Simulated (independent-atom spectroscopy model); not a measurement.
## MoIr: microprobe k-ratios

Material: MoIr, density 16.343 g/cm³ (from a cell in the Crystallography Open Database). k-ratios are calculated against notional pure-element standards by Monte Carlo with 8000 tracks; absorption is included, secondary fluorescence is not, and H to Be give no line.

Beam 10 keV at normal incidence, take-off angle 52.5°.

```
 line  mass share (%)  k-ratio  k / mass fraction  escaping fraction  mean depth (nm)
Mo Lα            33.3    0.326               0.98               0.82               54
Ir Mα            66.7    0.628               0.94               0.89               56
```

Run: 0.30 s of CPU time on 1 thread of Intel(R) Xeon(R) Processor @ 2.60GHz (shared host), peak memory 0.87 GiB. The time includes the standards where they had not yet been cached.
